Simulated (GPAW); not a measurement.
# MnAu (Pm-3m) in GPAW: convergence with k mesh

Aim: find how far k mesh must go before the results for MnAu settle, at r2SCAN. This setting moves, with any that are tied to it; all else stays.

All numbers are computed with GPAW 26.7.0; they aren't measurements. Logs are shortened: lines on timing, memory, paths and dates and some standing lists are left out, and cuts for length are marked. The log counts tension as positive stress, the text compression.

## 1. The structure

The structure is cubic, space group Pm-3m (No. 221). The conventional cell has a = 3.208 Å, b = 3.208 Å, c = 3.208 Å, α = 90.00°, β = 90.00°, γ = 90.00°. Around Au (site symmetry m-3m) lie 8 Mn at 2.78 Å. Mn (site symmetry m-3m) is surrounded by 8 Au at 2.78 Å.

The cell comes from a database or a generator and needn't be the stable form of this composition.

## 2. With k mesh 2 × 2 × 2

Contents of run.py:

```python
from ase.dft.bandgap import bandgap
from ase.io import read, write
from ase.units import GPa
from gpaw import GPAW, PW

atoms = read('MnAu.xyz')
atoms.set_initial_magnetic_moments([0.0, 4.0])

calc = GPAW(mode=PW(600),
            xc='MGGA_X_R2SCAN+MGGA_C_R2SCAN',
            kpts={'size': (2, 2, 2), 'gamma': True},
            occupations={'name': 'fermi-dirac', 'width': 0.05},
            nbands=26,
            convergence={'density': 1e-05, 'energy': 1e-05},
            maxiter=100,
            txt='gpaw.txt')
atoms.calc = calc
energy = atoms.get_potential_energy()
forces = atoms.get_forces()
stress = atoms.get_stress()
calc.write('gs.gpw')
write('result.traj', atoms)
print(f'Energy: {energy:.6f} eV')
print('Forces (eV/A):')
print(forces.round(4))
print('Stress (GPa):', (stress / GPa).round(3))
print('Moments:', calc.get_magnetic_moments().round(3))
print('Fermi level:', round(calc.get_fermi_level(), 4), 'eV')
print(f'Gap: {bandgap(calc)[0]:.4f} eV, direct: {bandgap(calc, direct=True)[0]:.4f} eV')
```

Contents of MnAu.xyz:

```xyz
2
Lattice="3.2077580700 0.0000000000 0.0000000000 0.0000000000 3.2077580700 0.0000000000 0.0000000000 0.0000000000 3.2077580700" Properties=species:S:1:pos:R:3 pbc="T T T"
Au     0.0000000000      0.0000000000      0.0000000000
Mn     1.6038790350      1.6038790350      1.6038790350
```

Potentials or basis: GPAW PAW data sets (gpaw-data 1.2.1), pw.

Command:

```sh
$ OMP_NUM_THREADS=1 python run.py
```

gpaw.txt:

```text
__  _  _
 | _ |_)|_||  |
 |__||  | ||/\| - 26.7.0

Input parameters:
  mode=PW(ecut=600.0),
  convergence={'density': 1e-05, 'energy': 1e-05},
  kpts=MonkhorstPack(size=(2, 2, 2), gamma=True),
  maxiter=100,
  nbands=26,
  occupations=Occupations(name='fermi-dirac', width=0.05),
  xc=XC(name='MGGA_X_R2SCAN+MGGA_C_R2SCAN')

Diagonalizing LCAO Hamiltonian
Converting LCAO to pw mode
   .-------.
  /|       |
 * |       |
 | |  Mn   |
 | .-------.
 |/       /
 Au------*

Atoms  # Å, Bohr magnetons
|   | symbol |        x |        y |        z |    initial magnetic moments |
|---|--------|----------|----------|----------|-----------------------------|
| 0 |     Au | 0.000000 | 0.000000 | 0.000000 | ( 0.0000,  0.0000,  0.0000) |
| 1 |     Mn | 1.603879 | 1.603879 | 1.603879 | ( 0.0000,  0.0000,  4.0000) |

Unit cell  # Å
| periodic |        x |        y |        z |  lengths |    angles |
|----------|----------|----------|----------|----------|-----------|
|      yes | 3.207758 | 0.000000 | 0.000000 | 3.207758 | 90.000000 |
|      yes | 0.000000 | 3.207758 | 0.000000 | 3.207758 | 90.000000 |
|      yes | 0.000000 | 0.000000 | 3.207758 | 3.207758 | 90.000000 |

Number of symmetries: 48
Symmetry operations  # r_c * U_cc + t_c -> r_c
|    | kind |            matrix            |
|----|------|------------------------------|
|  0 |  E   |  1, 0, 0,  0, 1, 0,  0, 0, 1 |
|  1 |  σ   |  1, 0, 0,  0, 1, 0,  0, 0,-1 |
|  2 |  σ   |  1, 0, 0,  0, 0, 1,  0, 1, 0 |
|  3 |  C4  |  1, 0, 0,  0, 0, 1,  0,-1, 0 |
|  4 |  C4  |  1, 0, 0,  0, 0,-1,  0, 1, 0 |
|  5 |  σ   |  1, 0, 0,  0, 0,-1,  0,-1, 0 |
|  6 |  σ   |  1, 0, 0,  0,-1, 0,  0, 0, 1 |
|  7 |  C2  |  1, 0, 0,  0,-1, 0,  0, 0,-1 |
|  8 |  σ   |  0, 1, 0,  1, 0, 0,  0, 0, 1 |
|  9 |  C2  |  0, 1, 0,  1, 0, 0,  0, 0,-1 |
| 10 |  C3  |  0, 1, 0,  0, 0, 1,  1, 0, 0 |
| 11 |  S6  |  0, 1, 0,  0, 0, 1, -1, 0, 0 |
| 12 |  S6  |  0, 1, 0,  0, 0,-1,  1, 0, 0 |
| 13 |  C3  |  0, 1, 0,  0, 0,-1, -1, 0, 0 |
| 14 |  C4  |  0, 1, 0, -1, 0, 0,  0, 0, 1 |
| 15 |  S4  |  0, 1, 0, -1, 0, 0,  0, 0,-1 |
| 16 |  C3  |  0, 0, 1,  1, 0, 0,  0, 1, 0 |
| 17 |  S6  |  0, 0, 1,  1, 0, 0,  0,-1, 0 |
| 18 |  σ   |  0, 0, 1,  0, 1, 0,  1, 0, 0 |
| 19 |  C4  |  0, 0, 1,  0, 1, 0, -1, 0, 0 |
| 20 |  C2  |  0, 0, 1,  0,-1, 0,  1, 0, 0 |
| 21 |  S4  |  0, 0, 1,  0,-1, 0, -1, 0, 0 |
| 22 |  S6  |  0, 0, 1, -1, 0, 0,  0, 1, 0 |
| 23 |  C3  |  0, 0, 1, -1, 0, 0,  0,-1, 0 |
| 24 |  S6  |  0, 0,-1,  1, 0, 0,  0, 1, 0 |
| 25 |  C3  |  0, 0,-1,  1, 0, 0,  0,-1, 0 |
| 26 |  C4  |  0, 0,-1,  0, 1, 0,  1, 0, 0 |
| 27 |  σ   |  0, 0,-1,  0, 1, 0, -1, 0, 0 |
| 28 |  S4  |  0, 0,-1,  0,-1, 0,  1, 0, 0 |
| 29 |  C2  |  0, 0,-1,  0,-1, 0, -1, 0, 0 |
| 30 |  C3  |  0, 0,-1, -1, 0, 0,  0, 1, 0 |
| 31 |  S6  |  0, 0,-1, -1, 0, 0,  0,-1, 0 |
| 32 |  C4  |  0,-1, 0,  1, 0, 0,  0, 0, 1 |
| 33 |  S4  |  0,-1, 0,  1, 0, 0,  0, 0,-1 |
| 34 |  S6  |  0,-1, 0,  0, 0, 1,  1, 0, 0 |
| 35 |  C3  |  0,-1, 0,  0, 0, 1, -1, 0, 0 |
| 36 |  C3  |  0,-1, 0,  0, 0,-1,  1, 0, 0 |
| 37 |  S6  |  0,-1, 0,  0, 0,-1, -1, 0, 0 |
| 38 |  σ   |  0,-1, 0, -1, 0, 0,  0, 0, 1 |
| 39 |  C2  |  0,-1, 0, -1, 0, 0,  0, 0,-1 |
[... 94 lines left out ...]
    |    d |        |      20.441 |    1.138 |

    Using partial waves for Mn as LCAO basis

Reference energy: -548112.359182  # eV

eigensolver:
  PPCG
  Converge bands: occupied
  niter=2

density mixing:
  MSR1-Mixer
  Pratt-step length: 0.05
  Maximum mixing coefficient: 0.75
  Old densities: 10
  SVD Regularization: 0.005
  Good broyden scale: 1.0
  Trust region scale: 1.0
  Backstep threshold: 4.0
  History deletion threshold: 6.0
  Fourier metric: weight=20.0, sigma=0.015

occupation numbers:
  Fermi-Dirac:
    width: 0.0500  # eV

poisson solver:
  ecut: 4800.0  # eV

xc functional:
  name: MGGA_X_R2SCAN+MGGA_C_R2SCAN with 2 nearest neighbor stencil

convergence criteria:
- Maximum integral of absolute [dens]ity change: 1e-05 electrons / valence electron
- Maximum [total energy] change in last 3 cyles: 1e-05 eV / valence electron
- Maximum integral of absolute [eigenst]ate change: 4e-08 eV^2 / valence electron
maximum number of iterations: 100

SCF iterations
|iter     | |      energy | eigst |  dens |  magmom |
|---------|-|-------------|-------|-------|---------|
|iter:   1| |  -37.197701 | -0.08 |       |  +4.0039|
|iter:   2| |  -33.422740 | -1.58 | -0.99 |  +4.0657|
|iter:   3| |  -33.270202 | -2.36 | -1.17 |  +4.1337|
|iter:   4| |  -33.256878 | -3.25 | -1.17 |  +4.2954|
|iter:   5| |  -33.371816 | -2.31 | -1.24 |  +4.7517|
|iter:   6| |  -33.436463 | -2.57 | -1.56 |  +5.1810|
|iter:   7| |  -33.440074 | -3.96 | -2.19 |  +5.2301|
|iter:   8| |  -33.440702 | -4.50 | -2.58 |  +5.2642|
|iter:   9| |  -33.440698 | -5.23 | -2.90 |  +5.2655|
|iter:  10| |  -33.440713c| -5.90 | -2.96 |  +5.2541|
|iter:  11| |  -33.440720c| -6.32 | -3.47 |  +5.2509|
|iter:  12| |  -33.440721c| -6.95 | -3.99 |  +5.2497|
|iter:  13| |  -33.440721c| -7.67c| -4.71 |  +5.2500|
|iter:  14| |  -33.440721c| -8.57c| -5.38c|  +5.2500|

Converged in 14 steps
Energy contributions relative to reference atoms: (reference = -548112.359182)

Energy contributions:
  Kinetic:          35.926693
  Coulomb:         -30.983527
  Zero:              0.257772
  External:          0.000000
  Xc:              -38.635681
  Entropy:          -0.011955
  Spinorbit:         0.000000
  ----------------------------
  Free energy:     -33.446698
  Extrapolated:    -33.440721

dipole moment: (-10.983120, -10.983120, -10.983120)  # |e|*Ang

Total magnetic moment: (0.000000, 0.000000, 5.249979)

Local magnetic moments
|        x |        y |        z |
|----------|----------|----------|
| 0.000000 | 0.000000 | 0.130776 |  # Au   0
| 0.000000 | 0.000000 | 4.340294 |  # Mn   1

Fermi level: 8.091
Eigenvalues  # (at kpt = [0.000, 0.000, 0.000])
| band index |      eig [eV] | occ [0-1] |      eig [eV] | occ [0-1] |
|------------|---------------|-----------|---------------|-----------|
|          0 |       -76.640 |     1.000 |       -70.551 |     1.000 |
|        ... |               |           |               |           |
|          5 |         2.180 |     1.000 |         3.041 |     1.000 |
|          6 |         2.180 |     1.000 |         3.041 |     1.000 |
|          7 |         4.274 |     1.000 |         5.029 |     1.000 |
|          8 |         4.274 |     1.000 |         5.029 |     1.000 |
|          9 |         4.274 |     1.000 |         5.029 |     1.000 |
|         10 |         5.775 |     1.000 |        10.539 |     0.000 |
|         11 |         5.775 |     1.000 |        10.539 |     0.000 |
|         12 |         6.750 |     1.000 |        11.545 |     0.000 |
|         13 |         6.750 |     1.000 |        11.545 |     0.000 |
|         14 |         6.750 |     1.000 |        11.545 |     0.000 |
|         15 |        14.971 |     0.000 |        16.111 |     0.000 |
|         16 |        14.971 |     0.000 |        16.111 |     0.000 |
|         17 |        14.971 |     0.000 |        16.111 |     0.000 |
|         18 |        20.813 |     0.000 |        23.015 |     0.000 |
|         19 |        22.092 |     0.000 |        24.544 |     0.000 |
|        ... |               |           |               |           |
|         25 |        33.760 |     0.000 |        35.367 |     0.000 |

No gap
No difference between direct/indirect transitions

Forces  # eV/Ang
|        x |        y |        z |
|----------|----------|----------|
| -0.00000 | -0.00000 | -0.00000 |  # Au   0
|  0.00000 |  0.00000 |  0.00000 |  # Mn   1

Stress tensor  # eV/Ang^3
|         x |         y |         z |
|-----------|-----------|-----------|
| -0.104537 |  0.000000 |  0.000000 |
|  0.000000 | -0.104537 |  0.000000 |
|  0.000000 |  0.000000 | -0.104537 |

# Writing to gs.gpw (mode='')
```

It took 20 s on 1 thread of Arm Neoverse V1, shared host; peak memory 0.33 GiB.

Results:

* Free energy: -33.4467 eV
* Pressure: 16.7 GPa
* Band gap on the k mesh: none (metal or under the smearing width)
* Net moment: 5.25 μB per cell
* Site moments: Au +0.13; Mn +4.34 μB

## 3. With k mesh 3 × 3 × 3

run.py: that of step 2 with these lines changed.

```diff
@@ -10,3 +10,3 @@
             xc='MGGA_X_R2SCAN+MGGA_C_R2SCAN',
-            kpts={'size': (2, 2, 2), 'gamma': True},
+            kpts={'size': (3, 3, 3), 'gamma': True},
             occupations={'name': 'fermi-dirac', 'width': 0.05},
```

MnAu.xyz is that of step 2.

Potentials or basis: GPAW PAW data sets (gpaw-data 1.2.1), pw.

Command:

```sh
$ OMP_NUM_THREADS=1 python run.py
```

Wall time 26 s (1 thread of Arm Neoverse V1, shared host); peak memory 0.33 GiB.

What came out:

```yaml
Free_energy: -34.1914 eV
Pressure: 3.0 GPa
Band_gap_on_the_k_mesh: none (metal or under the smearing width)
Net_moment: 4.15 μB per cell
Site_moments: Au +0.06; Mn +3.89 μB
```

## 4. With k mesh 4 × 4 × 4

run.py: that of step 3 with these lines changed.

```diff
@@ -10,3 +10,3 @@
             xc='MGGA_X_R2SCAN+MGGA_C_R2SCAN',
-            kpts={'size': (3, 3, 3), 'gamma': True},
+            kpts={'size': (4, 4, 4), 'gamma': True},
             occupations={'name': 'fermi-dirac', 'width': 0.05},
```

MnAu.xyz is that of step 3.

Command:

```sh
$ OMP_NUM_THREADS=1 python run.py
```

Run time: 37 s. Hardware: 1 thread of Arm Neoverse V1, shared host; peak memory 0.34 GiB.

What came out:

| Item | Value |
| --- | --- |
| Free energy | -34.7834 eV |
| Pressure | 2.9 GPa |
| Band gap on the k mesh | none (metal or under the smearing width) |
| Net moment | 4.53 μB per cell |
| Site moments | Au +0.12; Mn +4.18 μB |

## 5. With k mesh 5 × 5 × 5

run.py: that of step 4 with these lines changed.

```diff
@@ -10,3 +10,3 @@
             xc='MGGA_X_R2SCAN+MGGA_C_R2SCAN',
-            kpts={'size': (4, 4, 4), 'gamma': True},
+            kpts={'size': (5, 5, 5), 'gamma': True},
             occupations={'name': 'fermi-dirac', 'width': 0.05},
```

MnAu.xyz is that of step 4.

Command:

```sh
$ OMP_NUM_THREADS=1 python run.py
```

It took 36 s on 1 thread of Arm Neoverse V1, shared host; peak memory 0.34 GiB.

It converged, with:

```yaml
Free_energy: -34.4907 eV
Pressure: 3.3 GPa
Band_gap_on_the_k_mesh: none (metal or under the smearing width)
Net_moment: 4.31 μB per cell
Site_moments: Au +0.06; Mn +4.08 μB
```

## 6. With k mesh 6 × 6 × 6

run.py: that of step 5 with these lines changed.

```diff
@@ -10,3 +10,3 @@
             xc='MGGA_X_R2SCAN+MGGA_C_R2SCAN',
-            kpts={'size': (5, 5, 5), 'gamma': True},
+            kpts={'size': (6, 6, 6), 'gamma': True},
             occupations={'name': 'fermi-dirac', 'width': 0.05},
```

MnAu.xyz is that of step 5.

Potentials or basis: GPAW PAW data sets (gpaw-data 1.2.1), pw.

Command:

```sh
$ OMP_NUM_THREADS=1 python run.py
```

Wall time 66 s (1 thread of Arm Neoverse V1, shared host); peak memory 0.35 GiB.

The run converged. Its results:

| Quantity | Value |
| --- | --- |
| Free energy | -34.5768 eV |
| Pressure | 3.1 GPa |
| Band gap on the k mesh | none (metal or under the smearing width) |
| Net moment | 4.39 μB per cell |
| Site moments | Au +0.08; Mn +4.10 μB |

## 7. With k mesh 8 × 8 × 8

run.py: that of step 6 with these lines changed.

```diff
@@ -10,3 +10,3 @@
             xc='MGGA_X_R2SCAN+MGGA_C_R2SCAN',
-            kpts={'size': (6, 6, 6), 'gamma': True},
+            kpts={'size': (8, 8, 8), 'gamma': True},
             occupations={'name': 'fermi-dirac', 'width': 0.05},
```

MnAu.xyz is that of step 6.

Command:

```sh
$ OMP_NUM_THREADS=1 python run.py
```

Wall time 1.8 min (1 thread of Arm Neoverse V1, shared host); peak memory 0.36 GiB.

It converged, with:

```yaml
Free_energy: -34.5851 eV
Pressure: 2.1 GPa
Band_gap_on_the_k_mesh: none (metal or under the smearing width)
Net_moment: 4.28 μB per cell
Site_moments: Au +0.05; Mn +4.06 μB
```

## 8. With k mesh 9 × 9 × 9

run.py: that of step 7 with these lines changed.

```diff
@@ -10,3 +10,3 @@
             xc='MGGA_X_R2SCAN+MGGA_C_R2SCAN',
-            kpts={'size': (8, 8, 8), 'gamma': True},
+            kpts={'size': (9, 9, 9), 'gamma': True},
             occupations={'name': 'fermi-dirac', 'width': 0.05},
```

MnAu.xyz is that of step 7.

Command:

```sh
$ OMP_NUM_THREADS=1 python run.py
```

It took 1.8 min on 1 thread of Arm Neoverse V1, shared host; peak memory 0.36 GiB.

Results (log left out):

| Property | Result |
| --- | --- |
| Free energy | -34.5979 eV |
| Pressure | 2.3 GPa |
| Band gap on the k mesh | none (metal or under the smearing width) |
| Net moment | 4.32 μB per cell |
| Site moments | Au +0.06; Mn +4.08 μB |

## 9. With k mesh 11 × 11 × 11

run.py: that of step 8 with these lines changed.

```diff
@@ -10,3 +10,3 @@
             xc='MGGA_X_R2SCAN+MGGA_C_R2SCAN',
-            kpts={'size': (9, 9, 9), 'gamma': True},
+            kpts={'size': (11, 11, 11), 'gamma': True},
             occupations={'name': 'fermi-dirac', 'width': 0.05},
```

MnAu.xyz is that of step 8.

Potentials or basis: GPAW PAW data sets (gpaw-data 1.2.1), pw.

Command:

```sh
$ OMP_NUM_THREADS=1 python run.py
```

Run time: 2.8 min. Hardware: 1 thread of Arm Neoverse V1, shared host; peak memory 0.39 GiB.

Results (log left out):

| Quantity | Value |
| --- | --- |
| Free energy | -34.5997 eV |
| Pressure | 2.1 GPa |
| Band gap on the k mesh | none (metal or under the smearing width) |
| Net moment | 4.33 μB per cell |
| Site moments | Au +0.06; Mn +4.07 μB |

## 10. Summary

| k mesh | energy less the tightest run, at zero smearing (meV/atom) | pressure (GPa) | largest site moment (μB) | SCF cycles | CPU time (s) | peak memory (GiB) |
| --- | --- | --- | --- | --- | --- | --- |
| 2 × 2 × 2 | 577.77 | 16.75 | 4.34 | 14 | 20 | 0.33 |
| 3 × 3 × 3 | 212.21 | 2.98 | 3.89 | 18 | 26 | 0.33 |
| 4 × 4 × 4 | -91.95 | 2.88 | 4.18 | 13 | 37 | 0.34 |
| 5 × 5 × 5 | 56.76 | 3.35 | 4.08 | 13 | 36 | 0.34 |
| 6 × 6 × 6 | 12.47 | 3.06 | 4.10 | 13 | 66 | 0.35 |
| 8 × 8 × 8 | 7.89 | 2.13 | 4.06 | 13 | 110 | 0.36 |
| 9 × 9 × 9 | 1.37 | 2.27 | 4.08 | 13 | 110 | 0.36 |
| 11 × 11 × 11 | 0.00 | 2.11 | 4.07 | 13 | 170 | 0.39 |

Against the tightest run, the largest site moment stays within 0.02 μB from 8 × 8 × 8 on. Not settled before the last step: the energy (to 1 meV/atom), the pressure (to 0.1 GPa). Meshes of other sizes hit other points, so gaps and Fermi surfaces needn't settle smoothly. The tightest run that finished is the yardstick and may itself not be fully converged.

Caveats: with these Cu and Au data sets, volumes or pressures lay over 1.5 % or 2 GPa off other programs in two to four cells of ten; the PAW data sets were made with another functional, which shifts forces and pressure a little.
